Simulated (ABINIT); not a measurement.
Runs of ABINIT 10.8.3 (patched build) on YbAs. It takes space group Fm-3m (No. 225, cubic). The conventional cell has a = 5.698 Å, b = 5.698 Å, c = 5.698 Å, α = 90.00°, β = 90.00°, γ = 90.00°. Around Yb (site symmetry m-3m) lie 6 As at 2.85 Å. As (site symmetry m-3m) is surrounded by 6 Yb at 2.85 Å. 

| level | potentials or basis | k mesh | mesh quality | gap on the mesh (eV) | pressure (GPa) | moment (μB) |
| --- | --- | --- | --- | --- | --- | --- |
| LDA | JTH PAW LDA v2.0 | 5 × 5 × 5 | coarse | none | -1.5 | 0.00 |
| PBEsol | JTH PAW PBE v2.0 | 3 × 3 × 3 | coarse | none | 1.3 | 0.00 |
| PBE | JTH PAW PBE v2.0 | 6 × 6 × 6 | not flagged | none | (b) | 0.00 |
| PBE | JTH PAW PBE v2.0 | 5 × 5 × 5 | coarse | none | 4.7 | 0.00 |
| LDA | JTH PAW LDA v2.0 | 6 × 6 × 6 | not flagged | none | -1.7 | 0.00 |
| PBEsol | JTH PAW PBE v2.0 | 6 × 6 × 6 | not flagged | none | 0.8 | 0.00 |
| PBE | JTH PAW PBE v2.0 | 3 × 3 × 3 | coarse | none | 4.9 | 0.00 |
| LDA | JTH PAW LDA v2.0 | 3 × 3 × 3 | coarse | none | (a) | 0.00 |
| PBEsol | JTH PAW PBE v2.0 | 5 × 5 × 5 | coarse | none | 1.0 | 0.00 |

Alike in all rows: task single point; spin collinear, ferromagnetic start; cell as given; cutoff (eV) 680; smearing fermi-dirac 0.05 eV.

**Question.** Fill in the values left out.

**Answer.** (a) -1.3; (b) 4.5.

Caveats: some runs use coarse meshes; small starting moments can end in a higher magnetic state in this program; spin-orbit coupling is left out, which moves the levels of the heavy elements; without U or exact exchange the f levels are misplaced, which can close gaps and shift moments and volumes; the PAW data sets were made with another functional, which shifts forces and pressure a little (some runs).

A k mesh can miss the band edges, and the runs leave out spin-orbit coupling on As, Yb.

A gap of «none» marks a metal or a gap under the smearing width.

Wall time of the runs with 2 atoms in the input: LDA single point (3 runs), 30 s to 2.3 min each; PBE single point (3 runs), 37 s to 3 min each; PBEsol single point (3 runs), 73 s to 3.2 min each. They ran on one thread of Arm Neoverse V1. Launch command: `abinit run.abi > log 2>&1`. The times give a sense of scale, and aren't a controlled comparison. The hosts were shared, so the times are rough.
